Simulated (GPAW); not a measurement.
**Ni3Sb in GPAW: convergence with basis set**

Ni3Sb:

```
Sb Ni
1.0
     0.00000    2.93205    2.93205
     2.93205    0.00000    2.93205
     2.93205    2.93205    0.00000
Sb Ni
1 3
Direct
  0.00000 0.00000 0.00000
  0.75000 0.75000 0.75000
  0.25000 0.25000 0.25000
  0.50000 0.50000 0.50000
```

The cell comes from a database or a generator and needn't be the stable form of this composition.

| Quantity | Value |
| --- | --- |
| Program | GPAW 26.7.0 |
| Task | convergence study |
| Functional | PBE |
| Potentials or basis | GPAW PAW data sets (gpaw-data 1.2.1) |
| Basis | lcao:sz(dzp) |
| Grid spacing | 0.16 Å |
| k mesh | 5 × 5 × 5 |
| Occupations | fermi-dirac, width 0.05 eV |
| Spin | collinear spin, ferromagnetic start |
| Starting moments | [0.0, 1.0, 1.0, 1.0] μB |

These are the settings of the first run; the series varies basis set, with any setting tied to it.

Hardware: 1 thread of Arm Neoverse V1, with other jobs on the host.

```tsv
basis set	energy less the tightest run, at zero smearing (meV/atom)	SCF cycles	CPU time (s)	peak memory (GiB)
lcao:sz(dzp)	1521.75	15	260	0.25
lcao:szp(dzp)	826.16	14	430	0.29
lcao:dz(dzp)	582.54	14	390	0.34
lcao:dzp	480.58	14	640	0.39
fd	-44.60	15	200	0.36
pw	0.00	15	65	0.21
```

Not settled before the last step: the energy (to 1 meV/atom). The tightest run that finished is the yardstick and may itself not be fully converged.

Caveat, for the tightest run too: the k mesh is coarse (spacing up to 0.37 Å⁻¹), so the values aren't converged. The run has no spin-orbit coupling, so splittings on Sb are missing.
